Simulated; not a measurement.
TiAl2: equilibrium cell

Method: plane-wave DFT with PAW (420 eV, 500 eV for r²SCAN). Each run relaxes cell and atoms to zero pressure from this start:

```cif
data_structure
_symmetry_space_group_name_H-M 'P 1'
_symmetry_Int_Tables_number 1
_cell_length_a 6.3630
_cell_length_b 6.3630
_cell_length_c 4.0315
_cell_angle_alpha 90.000
_cell_angle_beta 90.000
_cell_angle_gamma 143.748
_cell_volume 96.52
loop_
_atom_site_label
_atom_site_type_symbol
_atom_site_fract_x
_atom_site_fract_y
_atom_site_fract_z
_atom_site_occupancy
Ti1 Ti 0.64900 0.35100 0.00000 1
Ti2 Ti 0.35100 0.64900 0.00000 1
Al1 Al 0.00000 0.00000 0.00000 1
Al2 Al 0.82400 0.17600 0.50000 1
Al3 Al 0.17600 0.82400 0.50000 1
Al4 Al 0.50000 0.50000 0.50000 1
```

The Γ-centred k-mesh is 10×10×10, the occupation rule is Gaussian smearing, 0.1 eV and the spin treatment is unpolarised.

Lengths are those of the conventional cell, space group Cmmm.

```json
{"functional": "LDA", "a (Å)": "3.864", "b (Å)": "11.947", "c (Å)": "3.932", "volume (Å³/atom)": "15.13", "gap on mesh (eV)": "metal"}
{"functional": "PBEsol", "a (Å)": "3.901", "b (Å)": "12.054", "c (Å)": "3.973", "volume (Å³/atom)": "15.56", "gap on mesh (eV)": "metal"}
{"functional": "PBE", "a (Å)": "3.932", "b (Å)": "12.151", "c (Å)": "4.008", "volume (Å³/atom)": "15.96", "gap on mesh (eV)": "metal"}
{"functional": "r2SCAN", "a (Å)": "3.913", "b (Å)": "12.069", "c (Å)": "3.993", "volume (Å³/atom)": "15.71", "gap on mesh (eV)": "metal"}
```

Cost: 4 runs of about 35 core-minutes in all, on Intel Xeon Processor @ 2.50GHz (Skylake/Cascade Lake) (shared hosts).